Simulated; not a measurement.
**ZrB12: a trial structure relaxed**

Aim: relax ZrB12 from this start, structure reported for this formula (Fm-3m, No. 225), and see where it ends.

Computed with an electronic-structure code (DFT r2SCAN, scalar-relativistic, plane waves, PAW, unless a step's input says otherwise).

### Step 1. The system as given

The structure is cubic, space group Fm-3m (No. 225). The conventional cell has a = 7.407 Å, b = 7.407 Å, c = 7.407 Å, α = 90.00°, β = 90.00°, γ = 90.00°. Around Zr (site symmetry m-3m) lie 24 B at 2.75 Å. B (site symmetry mm2) is surrounded by 5 B at 1.68 to 1.78 Å.

Coordinates:

```
CELL_PARAMETERS angstrom
0.00000 3.70375 3.70375
3.70375 0.00000 3.70375
3.70375 3.70375 0.00000
ATOMIC_POSITIONS crystal
Zr 0.00000 0.00000 0.00000
B 0.83962 0.50000 0.50000
B 0.83962 0.50000 0.16038
B 0.50000 0.83962 0.16038
B 0.50000 0.83962 0.50000
B 0.16038 0.50000 0.50000
B 0.50000 0.16038 0.50000
B 0.50000 0.16038 0.83962
B 0.16038 0.50000 0.83962
B 0.16038 0.83962 0.50000
B 0.50000 0.50000 0.83962
B 0.50000 0.50000 0.16038
B 0.83962 0.16038 0.50000
```

### Step 2. Probe: one point at the start

The input, input.yaml:

```yaml
crystal:
  lattice:
    - [0.0, 3.70375, 3.70375]
    - [3.70375, 0.0, 3.70375]
    - [3.70375, 3.70375, 0.0]
  atoms:
    - { symbol: Zr, position: [0.0, 0.0, 0.0] }
    - { symbol: B, position: [0.83962, 0.5, 0.5] }
    - { symbol: B, position: [0.83962, 0.5, 0.16038] }
    - { symbol: B, position: [0.5, 0.83962, 0.16038] }
    - { symbol: B, position: [0.5, 0.83962, 0.5] }
    - { symbol: B, position: [0.16038, 0.5, 0.5] }
    - { symbol: B, position: [0.5, 0.16038, 0.5] }
    - { symbol: B, position: [0.5, 0.16038, 0.83962] }
    - { symbol: B, position: [0.16038, 0.5, 0.83962] }
    - { symbol: B, position: [0.16038, 0.83962, 0.5] }
    - { symbol: B, position: [0.5, 0.5, 0.83962] }
    - { symbol: B, position: [0.5, 0.5, 0.16038] }
    - { symbol: B, position: [0.83962, 0.16038, 0.5] }
basis:
  ecutwfc: 500
kpoints:
  mp_grid: { grid: [4, 4, 4] }
hamiltonian:
  xc: r2scan
scf:
  occupations: { method: gaussian, width: 0.1 }
  lower_state_search: "off"
output:
  forces: true
  stress: true
  eigenvalues: true
```

Command:

```sh
dft run input.yaml --threads 1 --pin off --max-ram 2560MiB --backend cpu --events-out ev --progress --plain --runs-dir out
```

The log of the run (excerpt; [...] marks lines left out):

```text
Warning: RAYON_NUM_THREADS=1 ignored (pool sized by the plan → 1); use --threads N
[...]
Pseudopotentials: kind: paw
Pseudopotential: Zr, paw, valence charge 12, recommended cutoff 500 eV (meta_gga), Zr.paw
Pseudopotential: B, paw, valence charge 3, recommended cutoff 500 eV (meta_gga), B.paw
Functional definition: r2SCAN
[...]
Crystal: 13 atoms, lattice volume = 101.614 Å³
Basis set: ecut = 500 eV, 2637 PW (Γ), exchange–correlation on 160×160×160 points (64 copies of the dense FFT grid, shifted against one another)
Bands: 37, of which v1, the nominal top of the filled ones, is band 24 counted from 1 (23 counted from 0)
Symmetry: 48 space group operations
Space group: Fm-3m (ITA 225), of the structure as read, at distance tolerance 4.7e-5 Å
k-points: 8 of 64
[...]
SCF iter   1: F=-6076.658349 eV  HF=-6076.368060 eV  |F-HF|=2.90e-1  |Δ(HF+E_count)|=         —  Δρ=5.60e-3  dr2=1.94e-2  dr2_τ=1.60e0  ethr=1.77e-3  ⟨swp⟩=5.9  Hψ=1376  notcnv=0  defer=10
[...]
SCF iter   6: F=-6076.679491 eV  HF=-6076.679491 eV  |F-HF|=4.42e-9  |Δ(HF+E_count)|=   4.70e-7  Δρ=6.72e-6  dr2=2.66e-8  dr2_τ=2.08e-9  ethr=2.08e-10  ⟨swp⟩=7.9  Hψ=1383  notcnv=0
[...]
SCF converged after 6 iterations
Free energy (F): -6076.679491 eV
[...]
E sigma→0 (E₀):  -6076.674670 eV
Entropy (-TS):   -0.009641 eV (-0.742 meV/atom)
Fermi energy:    11.512344 eV
[...]
--- Forces (eV/Å), atoms counted from 1 ---
  atom   1  Zr    -0.00000000     0.00000000     0.00000000
  atom   2  B      0.00000000    -0.08462180    -0.08462180
  atom   3  B      0.08462180     0.00000000    -0.08462180
  atom   4  B     -0.00000000     0.08462180    -0.08462180
  atom   5  B     -0.08462180    -0.00000000    -0.08462180
  atom   6  B     -0.00000000     0.08462180     0.08462180
  atom   7  B      0.08462180     0.00000000     0.08462180
  atom   8  B      0.00000000    -0.08462180     0.08462180
[...]
--- Stress (GPa, compression-positive) ---
       -1.577889       0.000000       0.000000
       -0.000000      -1.577889       0.000000
       -0.000000      -0.000000      -1.577889
  P = ⅓ Tr σ = -1.5779 GPa (-15.779 kbar)
--- Band table (eV; the first three rows and the last of 8) ---
[...]
```

Wall time 11 s (1 thread of an x86-64 CPU, shared host); peak memory 0.67 GiB.

The probe gives pressure -1.6 GPa, largest force 0.12 eV/Å, gap on this mesh none (metal). The gap decides the next run's mesh: 10×10×10 points.

### Step 3. Full relaxation

Edit input.yaml of step 2 so:

```diff
@@ -22,3 +22,3 @@
 kpoints:
-  mp_grid: { grid: [4, 4, 4] }
+  mp_grid: { grid: [10, 10, 10] }
 hamiltonian:
@@ -27,3 +27,2 @@
   occupations: { method: gaussian, width: 0.1 }
-  lower_state_search: "off"
 output:
@@ -32 +31,6 @@
   eigenvalues: true
+relax:
+  adjacent_minimum: "off"
+  f_tol: 0.01
+  max_steps: 80
+  cell: { stress_tol: 0.05 }
```

Command:

```sh
dft run input.yaml --threads 1 --pin off --max-ram 2560MiB --backend cpu --events-out ev --progress --plain --runs-dir out
```

The log of the run:

```text
Warning: RAYON_NUM_THREADS=1 ignored (pool sized by the plan → 1); use --threads N
Engine: dft, x86_64-unknown-linux-gnu
[... 4 set-up lines as earlier in the session ...]
  parameter k0 = 0.174
  parameter k1 = 0.065
  parameter a1 = 4.9479
  exchange = r2scan_x(k0 = k0, k1 = k1, a1 = a1)
  correlation = r2scan_c
Crystal: 13 atoms, lattice volume = 101.614 Å³
Basis set: ecut = 500 eV, 2637 PW (Γ), exchange–correlation on 160×160×160 points (64 copies of the dense FFT grid, shifted against one another)
Bands: 37, of which v1, the nominal top of the filled ones, is band 24 counted from 1 (23 counted from 0)
[... 2 set-up lines as earlier in the session ...]
k-points: 47 of 1000
Non-local potential: Zr, projectors of the file, l = 0: 3, l = 1: 2, l = 2: 2, l = 3: 2
Non-local potential: B, projectors of the file, l = 0: 2, l = 1: 2, l = 2: 1
PAW form: soft (Blöchl's): semilocal exchange-correlation on the pseudo side does not see the compensation charge
PAW frozen core: Zr, regenerated for the run's functional (the file was generated under x = pbe(κ = 0.804, μ = 0.2195149727645171), c = pbe(β = 0.06672455060314922))
PAW frozen core: B, regenerated for the run's functional (the file was generated under x = pbe(κ = 0.804, μ = 0.2195149727645171), c = pbe(β = 0.06672455060314922))
PAW one-centre angular grid: Zr, 590 points (default); XC on 160 Gauss nodes
PAW one-centre angular grid: B, 302 points (default); XC on 160 Gauss nodes
Initial density: superposition of atomic densities (neutral atoms: chi_scale 0, normalization atom), corrected by the library's trained network
Initial wavefunctions: pseudopotential atomic-orbital guess
Functional: x = r2scan, c = r2scan; τ floored in thin density (d = 2e-4 eV/Å³)
SCF iter   1: F=—  HF=-6076.321611 eV  |F-HF|=—  |Δ(HF+E_count)|=         —  Δρ=5.62e-3  dr2=2.07e-2  dr2_τ=1.60e0  ethr=1.77e-3  ⟨swp⟩=6.0  Hψ=7979  notcnv=0  defer=71
preconditioner: auto → Kerker (q_TF=auto, 2.408 Å⁻¹)  [metal: Δε(μ)=0.028 eV  Ē_g=11.162 eV  σ=0.100 eV  W_gap=0.16  n_scr=26 (ndim 8)  ℏωp=23.3 eV  f_vac=0.000  D(μ)=1.87/eV (n_scr^D=14)]
SCF iter   2: F=—  HF=-6076.632290 eV  |F-HF|=—  |Δ(HF+E_count)|=   3.11e-1  Δρ=4.48e-3  dr2=1.19e-2  dr2_τ=2.42e-4  ethr=4.31e-5  ⟨swp⟩=2.0  Hψ=3540  notcnv=0  defer=309
SCF iter   3: F=—  HF=-6076.634301 eV  |F-HF|=—  |Δ(HF+E_count)|=   2.01e-3  Δρ=4.80e-4  dr2=1.52e-4  dr2_τ=1.83e-4  ethr=2.49e-5  ⟨swp⟩=2.0  Hψ=2447  notcnv=0  defer=309
SCF iter   4: F=—  HF=-6076.634533 eV  |F-HF|=—  |Δ(HF+E_count)|=   2.32e-4  Δρ=1.95e-4  dr2=2.10e-5  dr2_τ=1.35e-6  ethr=3.16e-7  ⟨swp⟩=2.0  Hψ=2392  notcnv=0  defer=309
SCF iter   5: F=—  HF=-6076.634549 eV  |F-HF|=—  |Δ(HF+E_count)|=   1.58e-5  Δρ=3.52e-5  dr2=7.00e-7  dr2_τ=5.11e-8  ethr=4.38e-8  ⟨swp⟩=2.0  Hψ=2525  notcnv=0  defer=309
SCF iter   6: F=—  HF=-6076.634549 eV  |F-HF|=—  |Δ(HF+E_count)|=   1.84e-7  Δρ=1.56e-5  dr2=1.57e-7  dr2_τ=1.36e-8  ethr=2.08e-10  ⟨swp⟩=11.0  Hψ=8946  notcnv=0
SCF iter   7: F=-6076.634549 eV  HF=-6076.634549 eV  |F-HF|=8.38e-10  |Δ(HF+E_count)|=   3.75e-8  Δρ=2.96e-6  dr2=5.42e-9  dr2_τ=1.00e-10  ethr=2.08e-10  ⟨swp⟩=4.0  Hψ=5057  notcnv=0
SCF 1 converged in 7 iterations: F = -6076.634549 eV  dr2 = 5.42e-9
relax step   1: F+E_penalty+E_count = -6076.63454899 eV  Δ(F+E_penalty+E_count) = +0.000e0 eV  max|allowed force component| = 6.342e-2 eV/Å  Δτ_max = 0.0000 Å  P = -1.455 GPa  Ω = 101.614 Å³  (7 SCF iters, dr2 threshold 1.00e-7 eV, accepted)
Crystal: 13 atoms, lattice volume = 101.241 Å³
Initial density: handed on by an earlier stage of this run
Initial wavefunctions: those handed on with the density
iter 1 solved again at ethr=1.40e-6 eV; its pass at ethr=3.10e-3 eV (dr2=6.74e-4 eV) is discarded
SCF iter   1: F=—  HF=-6076.637326 eV  |F-HF|=—  |Δ(HF+E_count)|=         —  Δρ=5.48e-4  dr2=6.29e-4  dr2_τ=2.87e-4  ethr=1.40e-6  ⟨swp⟩=2.4  Hψ=6959  notcnv=0
preconditioner: auto → Kerker (q_TF=auto, 2.409 Å⁻¹)  [metal: Δε(μ)=0.028 eV  Ē_g=11.172 eV  σ=0.100 eV  W_gap=0.16  n_scr=26 (ndim 8)  ℏωp=23.3 eV  f_vac=0.000  D(μ)=1.87/eV (n_scr^D=14)]
SCF iter   2: F=—  HF=-6076.637655 eV  |F-HF|=—  |Δ(HF+E_count)|=   3.29e-4  Δρ=3.49e-4  dr2=2.49e-4  dr2_τ=2.30e-6  ethr=1.31e-6  ⟨swp⟩=1.9  Hψ=2631  notcnv=0
SCF iter   3: F=—  HF=-6076.637604 eV  |F-HF|=—  |Δ(HF+E_count)|=   5.13e-5  Δρ=6.16e-5  dr2=7.99e-6  dr2_τ=4.81e-7  ethr=5.19e-7  ⟨swp⟩=2.1  Hψ=2369  notcnv=0
SCF iter   4: F=—  HF=-6076.637604 eV  |F-HF|=—  |Δ(HF+E_count)|=   5.23e-7  Δρ=2.90e-5  dr2=1.60e-6  dr2_τ=1.26e-7  ethr=2.71e-9  ⟨swp⟩=6.7  Hψ=8070  notcnv=0
SCF iter   5: F=-6076.637603 eV  HF=-6076.637603 eV  |F-HF|=9.13e-9  |Δ(HF+E_count)|=   4.02e-8  Δρ=7.52e-6  dr2=9.84e-8  dr2_τ=5.44e-9  ethr=2.71e-9  ⟨swp⟩=4.9  Hψ=5773  notcnv=0
SCF 2 converged in 5 iterations: F = -6076.637603 eV  dr2 = 9.84e-8
relax step   2: F+E_penalty+E_count = -6076.63760347 eV  Δ(F+E_penalty+E_count) = -3.054e-3 eV  max|allowed force component| = 4.102e-2 eV/Å  Δτ_max = 0.0007 Å  P = -0.584 GPa  Ω = 101.241 Å³  energy of the carried Pulay correction = +8.783e-5 eV  (5 SCF iters, dr2 threshold 1.30e-6 eV, accepted)
Crystal: 13 atoms, lattice volume = 100.998 Å³
iter 1 solved again at ethr=1.42e-6 eV; its pass at ethr=3.10e-3 eV (dr2=6.84e-4 eV) is discarded
SCF iter   1: F=—  HF=-6076.638523 eV  |F-HF|=—  |Δ(HF+E_count)|=         —  Δρ=5.67e-4  dr2=6.33e-4  dr2_τ=2.08e-4  ethr=1.42e-6  ⟨swp⟩=1.3  Hψ=5854  notcnv=0
preconditioner: auto → Kerker (q_TF=auto, 2.410 Å⁻¹)  [metal: Δε(μ)=0.037 eV  Ē_g=11.194 eV  σ=0.100 eV  W_gap=0.20  n_scr=26 (ndim 8)  ℏωp=23.4 eV  f_vac=0.000  D(μ)=1.85/eV (n_scr^D=14)]
SCF iter   2: F=—  HF=-6076.638603 eV  |F-HF|=—  |Δ(HF+E_count)|=   8.01e-5  Δρ=3.45e-4  dr2=2.41e-4  dr2_τ=1.21e-6  ethr=1.32e-6  ⟨swp⟩=1.0  Hψ=1739  notcnv=0
SCF iter   3: F=—  HF=-6076.638532 eV  |F-HF|=—  |Δ(HF+E_count)|=   7.13e-5  Δρ=5.00e-5  dr2=4.83e-6  dr2_τ=1.43e-7  ethr=5.02e-7  ⟨swp⟩=2.0  Hψ=2389  notcnv=0
SCF iter   4: F=-6076.638531 eV  HF=-6076.638531 eV  |F-HF|=1.14e-7  |Δ(HF+E_count)|=   4.70e-7  Δρ=2.09e-5  dr2=7.68e-7  dr2_τ=1.07e-7  ethr=1.78e-9  ⟨swp⟩=6.8  Hψ=8088  notcnv=0
SCF 3 converged in 4 iterations: F = -6076.638531 eV  dr2 = 7.68e-7
relax step   3: F+E_penalty+E_count = -6076.63853100 eV  Δ(F+E_penalty+E_count) = -9.275e-4 eV  max|allowed force component| = 2.163e-3 eV/Å  Δτ_max = 0.0013 Å  P = -0.004 GPa  Ω = 100.998 Å³  energy of the carried Pulay correction = +1.452e-4 eV  (4 SCF iters, dr2 threshold 8.53e-7 eV, accepted)
Initial wavefunctions: pseudopotential atomic-orbital guess (no wavefunctions were taken with the density)
iter 1 solved again at ethr=4.27e-8 eV; its pass at ethr=3.10e-3 eV (dr2=2.05e-5 eV) is discarded
SCF iter   1: F=—  HF=-6076.638389 eV  |F-HF|=—  |Δ(HF+E_count)|=         —  Δρ=2.34e-5  dr2=7.69e-7  dr2_τ=1.93e-7  ethr=4.27e-8  ⟨swp⟩=3.6  Hψ=13142  notcnv=0
preconditioner: auto → Kerker (q_TF=auto, 2.410 Å⁻¹)  [metal: Δε(μ)=0.034 eV  Ē_g=11.190 eV  σ=0.100 eV  W_gap=0.19  n_scr=26 (ndim 8)  ℏωp=23.4 eV  f_vac=0.000  D(μ)=1.86/eV (n_scr^D=14)]
SCF iter   2: F=—  HF=-6076.638390 eV  |F-HF|=—  |Δ(HF+E_count)|=   3.48e-7  Δρ=1.56e-5  dr2=3.85e-7  dr2_τ=7.44e-9  ethr=1.60e-9  ⟨swp⟩=1.6  Hψ=1820  notcnv=0
SCF iter   3: F=—  HF=-6076.638390 eV  |F-HF|=—  |Δ(HF+E_count)|=   2.66e-8  Δρ=2.66e-6  dr2=1.19e-8  dr2_τ=1.25e-9  ethr=8.01e-10  ⟨swp⟩=2.3  Hψ=2465  notcnv=0
SCF iter   4: F=—  HF=-6076.638390 eV  |F-HF|=—  |Δ(HF+E_count)|=   1.98e-9  Δρ=5.99e-7  dr2=3.75e-10  dr2_τ=4.98e-11  ethr=2.49e-11  ⟨swp⟩=2.0  Hψ=2550  notcnv=0
SCF iter   5: F=-6076.638390 eV  HF=-6076.638390 eV  |F-HF|=1.82e-12  |Δ(HF+E_count)|=  5.82e-11  Δρ=1.06e-7  dr2=1.19e-11  dr2_τ=1.49e-12  ethr=1.00e-12  ⟨swp⟩=6.0  Hψ=6884  notcnv=0
SCF 4 converged in 5 iterations: F = -6076.638390 eV  dr2 = 1.19e-11
relax step   4: F+E_penalty+E_count = -6076.63838987 eV  Δ(F+E_penalty+E_count) = +1.411e-4 eV  max|allowed force component| = 2.399e-3 eV/Å  Δτ_max = 0.0000 Å  P = -0.004 GPa  Ω = 100.998 Å³  stress off target by 3.84e-3 GPa  SCF on the basis re-selected at this cell (its energy is not comparable with the rows above)  (5 SCF iters)
basis re-selected at this cell: Δ(F+E_penalty+E_count) = +1.411e-4 eV, ΔP = -0.000 GPa vs the last step (what re-selecting the basis moved, of the pressure what is left beyond the Pulay correction that the steps carried, after the strain that the cell walked since its last selection, with what the two solves' SCF thresholds leave and, on support functions, any second-order correction that the steps lacked; it is no measure of the basis error at this ecutwfc). This SCF's stress stands 3.84e-3 GPa from its target on what of the cell is left free (relax.cell.stress_tol is 5.00e-2 GPa) and its largest allowed force component is 2.40e-3 eV/Å (relax.f_tol is 1.00e-2 eV/Å): within both
SCF converged after 5 iterations
Free energy (F): -6076.638390 eV
Harris-Foulkes:  -6076.638390 eV  (|F-HF|=1.82e-12)
Internal energy: -6076.629110 eV  (E = F + TS)
E sigma→0 (E₀):  -6076.633750 eV
Entropy (-TS):   -0.009280 eV (-0.714 meV/atom)
Fermi energy:    11.696274 eV
--- Per-component energies (eV) ---
  E_band       = 16.582418
  E_kinetic    = 927.685989
  E_local      = -842.267321  (includes V_loc(G=0)·N_el)
  E_nonlocal   = 213.828173
  E_hartree    = 253.723019
  E_xc         = -536.986454
  E_vxc        = -712.472272  (∫ρ·V_xc dr)
  E_paw        = -3931.210671  (= ΣΔE_a)
  E_vpaw       = -113.709928  (= ΣTr[D̂ρ^β])
  E_aug_tail   = -0.000007  (compensation charges beyond the density's cutoff)
  E_vtau       = 36.071712  (kinetic-family band-sum trace: ∫τ·v_τ [+ j·A + Jᵃ·Aᵃ] dr)
  E_ewald      = -2161.015791
  E_core_change = -0.386046  (= ΣΔE_core)
  E_smearing   = -0.009280  (= −TS)
  E_closure    = 0.000000  (closes the sum)
  Σ components = -6076.638390   (vs F -6076.638390, Δ=0.00e0)
--- Forces (eV/Å), atoms counted from 1 ---
  atom   1  Zr    -0.00000000     0.00000000    -0.00000000
  atom   2  B     -0.00000000     0.00239909     0.00239909
  atom   3  B     -0.00239909     0.00000000     0.00239909
  atom   4  B      0.00000000    -0.00239909     0.00239909
  atom   5  B      0.00239909    -0.00000000     0.00239909
  atom   6  B      0.00000000    -0.00239909    -0.00239909
  atom   7  B     -0.00239909     0.00000000    -0.00239909
  atom   8  B     -0.00000000     0.00239909    -0.00239909
  atom   9  B      0.00239909     0.00000000    -0.00239909
  atom  10  B      0.00239909    -0.00239909     0.00000000
  atom  11  B      0.00239909     0.00239909    -0.00000000
  atom  12  B     -0.00239909    -0.00239909     0.00000000
  atom  13  B     -0.00239909     0.00239909    -0.00000000
  max |Σ_I F_I| component: 6.98e-17 eV/Å
--- Stress (GPa, compression-positive) ---
       -0.003841      -0.000000       0.000000
       -0.000000      -0.003841       0.000000
        0.000000      -0.000000      -0.003841
  P = ⅓ Tr σ = -0.0038 GPa (-0.038 kbar)
--- Band table (eV; the first three rows and the last of 47) ---
  k-point 0: bands = ["-39.8508", "-17.1879", "-17.1879", "-17.1879", "-4.7416", "0.8386", "0.8386", "0.8386", "2.1965", "2.1965", "2.1965", "3.0245", "3.6616", "3.6616", "3.9178", "6.6234", "6.6234", "6.6234", "9.8468", "9.8468", "9.8468", "10.4716", "10.4716", "14.4663", "14.4663", "14.4663", "14.7679", "14.7679", "14.7679", "15.4341", "15.4341", "16.6588", "17.2518", "17.2518", "17.2518", "17.7273", "17.7273"]
  k-point 1: bands = ["-39.8508", "-17.1890", "-17.1881", "-17.1881", "-4.6808", "0.4031", "0.7433", "0.7433", "2.1865", "2.3202", "2.3202", "3.3430", "3.6936", "3.6936", "4.2232", "6.5068", "6.7559", "6.7559", "9.6367", "9.6367", "9.7442", "10.3071", "10.3071", "14.1796", "14.1796", "14.4530", "14.6942", "15.1711", "15.1711", "15.4354", "15.4354", "16.9012", "16.9458", "16.9458", "17.2637", "17.8412", "18.0781"]
  k-point 2: bands = ["-39.8507", "-17.1918", "-17.1885", "-17.1885", "-4.5042", "-0.3808", "0.5481", "0.5481", "2.0403", "2.5582", "2.5582", "3.8512", "3.8512", "4.0293", "4.9273", "6.2856", "7.1039", "7.1039", "8.8829", "8.8829", "9.3983", "10.2342", "10.2342", "13.7667", "13.7667", "14.4189", "14.5416", "14.9988", "14.9988", "15.8850", "15.8850", "16.6284", "16.6284", "17.2943", "17.6039", "18.0952", "18.8967"]
  k-point 46: bands = ["-39.8506", "-17.1962", "-17.1942", "-17.1921", "-3.5271", "-1.3943", "-1.0346", "-0.6277", "2.2597", "3.0284", "3.3774", "4.1624", "5.4023", "6.2010", "6.6905", "6.6911", "6.9889", "8.1554", "8.2310", "8.7229", "8.7462", "9.0362", "9.1447", "9.3439", "11.4832", "12.9746", "13.6152", "15.5291", "15.8125", "16.1793", "16.4702", "17.0097", "17.1542", "17.5401", "17.5994", "18.4507", "19.0462"]
--- Relaxed structure (3 steps of the walk, 3 accepted, 1 SCFs on fresh bases) ---
  F+E_penalty+E_count = -6076.63838987 eV   max|allowed force component| = 2.399e-3 eV/Å   (the final SCF, on the basis selected at the relaxed cell)
  cell:  # Å, volume = 100.9976 Å³
    - [8.757670681539296e-35, 3.6962414079321952, 3.6962414079321952]
    - [3.6962414079321952, 6.209984665091501e-35, 3.6962414079321952]
    - [3.6962414079321952, 3.6962414079321952, 3.566760423026913e-34]
  atoms:
    - { symbol: Zr, position: [6.1923850034219695e-21, 5.066496820981612e-21, 2.814720456100901e-21] }
    - { symbol: B, position: [0.8392464115966198, 0.49999999999999994, 0.4999999999999999] }
    - { symbol: B, position: [0.8392464115966201, 0.49999999999999983, 0.16075358840337983] }
    - { symbol: B, position: [0.49999999999999983, 0.8392464115966201, 0.16075358840337983] }
    - { symbol: B, position: [0.49999999999999994, 0.8392464115966198, 0.4999999999999999] }
    - { symbol: B, position: [0.16075358840337978, 0.49999999999999994, 0.4999999999999999] }
    - { symbol: B, position: [0.49999999999999994, 0.16075358840337978, 0.4999999999999999] }
    - { symbol: B, position: [0.49999999999999983, 0.1607535884033799, 0.83924641159662] }
    - { symbol: B, position: [0.1607535884033799, 0.49999999999999983, 0.83924641159662] }
    - { symbol: B, position: [0.1607535884033799, 0.8392464115966201, 0.49999999999999983] }
    - { symbol: B, position: [0.49999999999999994, 0.49999999999999994, 0.8392464115966198] }
    - { symbol: B, position: [0.49999999999999994, 0.49999999999999994, 0.16075358840337978] }
    - { symbol: B, position: [0.8392464115966201, 0.1607535884033799, 0.49999999999999983] }
```

Run time: 2.6 min. Hardware: 1 thread of an x86-64 CPU, shared host; peak memory 0.79 GiB.

Relaxation path:

```
step  energy from step 1 (eV/cell)  largest force component (eV/Å)  pressure (GPa)  volume (Å³)
   1                        0.0000                          0.0634           -1.45       101.61
   2                       -0.0031                          0.0410           -0.58       101.24
   3                       -0.0040                          0.0022            0.00       101.00
   4                       -0.0038                          0.0024            0.00       101.00
```

Step 1 is the start. Step 4 repeats the geometry before it on a plane-wave basis chosen anew for that cell, so its energy need not be comparable with the rows above.

|  | before | after | change |
| --- | --- | --- | --- |
| a (Å) | 5.238 | 5.227 | -0.2 % |
| b (Å) | 5.238 | 5.227 | -0.2 % |
| c (Å) | 5.238 | 5.227 | -0.2 % |
| volume (Å³/atom) | 7.82 | 7.77 | -0.6 % |
| shortest distance (Å) | 1.680 | 1.681 | 0.0 % |
| space group (0.01 Å) | Fm-3m | Fm-3m | same |

Forces and stress were held to the start's 48 operations: a distortion of lower symmetry was not tested.

(Continued in part 2 of 2.)
